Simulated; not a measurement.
**ZrSnTe (P4/nmm): how the settings move a single-point run**

Question: which choices in the input matter for ZrSnTe (P4/nmm)?

Computed with an electronic-structure code (reference: DFT PBE, spin-orbit coupling, plane waves, PAW, unless a step's input says otherwise).

2 further runs of the same task are left out: 1 for a known fault of the program, 1 that didn't finish. Runs told in other sessions of the task aren't counted.

**1. The structure to begin with**

The structure is tetragonal, space group P4/nmm (No. 129). Conventional cell: a = 4.105 Å, b = 4.105 Å, c = 8.799 Å, α = 90.00°, β = 90.00°, γ = 90.00°. Sn (site symmetry -4m2) has 4 Sn at 2.90 Å and 4 Zr at 3.10 Å in its first shell of neighbours. Te (site symmetry 4mm) is surrounded by 5 Zr at 3.08 to 3.13 Å. Zr (site symmetry 4mm) is surrounded by 5 Te at 3.08 to 3.13 Å and 4 Sn at 3.10 Å.

Structure file:

```xyz
6
Lattice="4.1045 0.0000 0.0000 0.0000 4.1045 0.0000 0.0000 0.0000 8.7993" Properties=species:S:1:pos:R:3 pbc="T T T"
Sn    0.0000    0.0000    0.0000
Sn    2.0523    2.0523    0.0000
Te    2.0523    0.0000    5.4482
Te    0.0000    2.0523    3.3511
Zr    2.0523    0.0000    2.3226
Zr    0.0000    2.0523    6.4768
```

**2. Reference**

input.yaml reads:

```yaml
crystal:
  lattice:
    - [4.1045145682, 0.0, 0.0]
    - [0.0, 4.1045145682, 0.0]
    - [0.0, 0.0, 8.7993123705]
  atoms:
    - { symbol: Sn, position: [0.0, 0.0, 0.0] }
    - { symbol: Sn, position: [0.5, 0.5, 0.0] }
    - { symbol: Te, position: [0.5, 0.0, 0.6191612644] }
    - { symbol: Te, position: [0.0, 0.5, 0.3808387356] }
    - { symbol: Zr, position: [0.5, 0.0, 0.2639480192] }
    - { symbol: Zr, position: [0.0, 0.5, 0.7360519808] }
basis:
  ecutwfc: 420
  ecutrho_ratio: 4
kpoints:
  mp_grid: { grid: [8, 8, 4] }
  band_path:
    path:
      - [[0.0, 0.0, 0.0], [0.0, 0.5, 0.0], [0.5, 0.5, 0.0], [0.0, 0.0, 0.0], [0.0, 0.0, 0.5], [0.0, 0.5, 0.5], [0.5, 0.5, 0.5], [0.0, 0.0, 0.5]]
      - [[0.0, 0.5, 0.0], [0.0, 0.5, 0.5]]
      - [[0.5, 0.5, 0.0], [0.5, 0.5, 0.5]]
    npoints: 10
hamiltonian:
  xc: pbe
scf:
  occupations: { method: gaussian, width: 0.05 }
  n_extra_bands: 52
output:
  forces: true
  stress: true
  eigenvalues: true
  populations: true
  dos: { projected: true, de: 0.02, nscf_kmesh: { grid: [12, 12, 6] } }
  bader: false
  write_density: true
  write_potential: true
  elf: true
  volumetric_format: npy
magnetization:
  noncollinear: true
  spin_orbit: true
checkpoint:
  read: start.run
  write: ck
  compress: false
  write_wavefunctions: false
  write_every: 100000
```

Launch:

```console
$ dft run input.yaml --threads 4 --pin off --max-ram 7168MiB --backend cpu --events-out ev --progress --plain --runs-dir out
```

**3. Changing settings: preconditioner local_kerker**

input.yaml reads:

```yaml
crystal:
  lattice:
    - [4.1045145682, 0.0, 0.0]
    - [0.0, 4.1045145682, 0.0]
    - [0.0, 0.0, 8.7993123705]
  atoms:
    - { symbol: Sn, position: [0.0, 0.0, 0.0] }
    - { symbol: Sn, position: [0.5, 0.5, 0.0] }
    - { symbol: Te, position: [0.5, 0.0, 0.6191612644] }
    - { symbol: Te, position: [0.0, 0.5, 0.3808387356] }
    - { symbol: Zr, position: [0.5, 0.0, 0.2639480192] }
    - { symbol: Zr, position: [0.0, 0.5, 0.7360519808] }
basis:
  ecutwfc: 420
  ecutrho_ratio: 4
kpoints:
  mp_grid: { grid: [8, 8, 4] }
hamiltonian:
  xc: pbe
scf:
  occupations: { method: gaussian, width: 0.05 }
  mixing: { preconditioner: local_kerker }
output:
  forces: true
  stress: true
  write_density: true
  write_potential: true
  elf: true
  volumetric_format: npy
magnetization:
  noncollinear: true
  spin_orbit: true
```

**4. Changed: xc lda, hubbard.sites [{species: Zr, l: d, u_eff: 4.0}], hubbard.double_counting fll**

input.yaml reads:

```yaml
crystal:
  lattice:
    - [4.1045145682, 0.0, 0.0]
    - [0.0, 4.1045145682, 0.0]
    - [0.0, 0.0, 8.7993123705]
  atoms:
    - { symbol: Sn, position: [0.0, 0.0, 0.0] }
    - { symbol: Sn, position: [0.5, 0.5, 0.0] }
    - { symbol: Te, position: [0.5, 0.0, 0.6191612644] }
    - { symbol: Te, position: [0.0, 0.5, 0.3808387356] }
    - { symbol: Zr, position: [0.5, 0.0, 0.2639480192] }
    - { symbol: Zr, position: [0.0, 0.5, 0.7360519808] }
basis:
  ecutwfc: 420
  ecutrho_ratio: 4
kpoints:
  mp_grid: { grid: [8, 8, 4] }
hamiltonian:
  xc: lda
  hubbard: { sites: [{ species: Zr, l: d, u_eff: 4.0 }], double_counting: fll }
scf:
  occupations: { method: gaussian, width: 0.05 }
output:
  forces: true
  stress: true
  write_density: true
  write_potential: true
  elf: true
  volumetric_format: npy
magnetization:
  noncollinear: true
  spin_orbit: true
```

**5. Changing settings: xc_grid 3, occupations.method fermi_dirac, occupations.width 0.001**

input.yaml reads:

```yaml
crystal:
  lattice:
    - [4.1045145682, 0.0, 0.0]
    - [0.0, 4.1045145682, 0.0]
    - [0.0, 0.0, 8.7993123705]
  atoms:
    - { symbol: Sn, position: [0.0, 0.0, 0.0] }
    - { symbol: Sn, position: [0.5, 0.5, 0.0] }
    - { symbol: Te, position: [0.5, 0.0, 0.6191612644] }
    - { symbol: Te, position: [0.0, 0.5, 0.3808387356] }
    - { symbol: Zr, position: [0.5, 0.0, 0.2639480192] }
    - { symbol: Zr, position: [0.0, 0.5, 0.7360519808] }
basis:
  ecutwfc: 420
  ecutrho_ratio: 4
  xc_grid: 3
kpoints:
  mp_grid: { grid: [8, 8, 4] }
hamiltonian:
  xc: pbe
scf:
  occupations: { method: fermi_dirac, width: 0.001 }
output:
  forces: true
  stress: true
magnetization:
  noncollinear: true
  spin_orbit: true
```

**6. A run with other settings**

input.yaml reads:

```yaml
crystal:
  lattice:
    - [4.1045145682, 0.0, 0.0]
    - [0.0, 4.1045145682, 0.0]
    - [0.0, 0.0, 8.7993123705]
  atoms:
    - { symbol: Sn, position: [0.0, 0.0, 0.0] }
    - { symbol: Sn, position: [0.5, 0.5, 0.0] }
    - { symbol: Te, position: [0.5, 0.0, 0.6191612644] }
    - { symbol: Te, position: [0.0, 0.5, 0.3808387356] }
    - { symbol: Zr, position: [0.5, 0.0, 0.2639480192] }
    - { symbol: Zr, position: [0.0, 0.5, 0.7360519808] }
  symmetry: { detect: false }
basis:
  ecutwfc: 420
  ecutrho_ratio: 4
kpoints:
  mp_grid: { grid: [8, 8, 4] }
hamiltonian:
  xc: pbe
scf:
  occupations: { method: gaussian, width: 0.05 }
output:
  forces: true
  stress: true
magnetization:
  noncollinear: true
  spin_orbit: true
```

(Steps that only read results are left out.)

What does the calculation give? Wanted: for each run, ending; energy change; pressure; gap; force.

The runs gave:

```tsv
run	ending	energy change	pressure (GPa)	gap (eV)	force (eV/Å)	cycles	time
reference	converged	0	0.0	0.00	0.00	-	7.3 min
1: preconditioner local_kerker	converged	0.0 meV/atom	0.0	0.00	0.00	9	51 s
2: xc lda, hubbard.sites [{species: Zr, l: d, u_eff: 4.0}], hubbard.double_counting fll	converged	not comparable	-2.8	0.00	0.19	11	95 s
3: xc_grid 3, occupations.method fermi_dirac, occupations.width 0.001	converged	+0.1 meV/atom (σ→0)	0.0	0.00	0.02	10	31 s
4: symmetry.detect false	timeout	-	-	-	-	-	93 s
```

Times don't compare one to one where runs were asked for different outputs or read a saved state (see the inputs); cycles may leave out searches for a lower state.

Residual by cycle in the longest SCF loop of each run; runs are numbered as in the table. The quantity is the density residual dr2, in eV.

```tsv
cycle	reference	run 1	run 2	run 3	run 4
1	1.7e-10	14	5.69	13.9	14
2	3.9e-11	2.8	3.81	1.5	5.23
3	3.2e-11	0.168	0.349	0.211	-
4	-	0.0428	0.0328	0.0244	-
5	-	0.00678	0.0019	0.00154	-
6	-	1.5e-4	4.0e-4	4.5e-4	-
7	-	1.7e-5	1.3e-5	8.3e-5	-
8	-	9.8e-7	2.4e-6	4.1e-6	-
9	-	7.4e-8	6.2e-7	1.1e-7	-
10	-	-	1.8e-7	2.1e-9	-
11	-	-	3.1e-8	-	-
```

What this shows: A changed U is a change of model: its shifts are not errors of convergence. 1 of the 4 altered inputs did not end normally.

Time and hardware: 5 timed runs behind this (inputs of 6 atoms; 1 unconverged or failed) lasted 31 s to 7.3 min of wall time each (median 93 s), on 4 threads of Arm Neoverse V2. The hosts were shared with other jobs. The program was a development build.
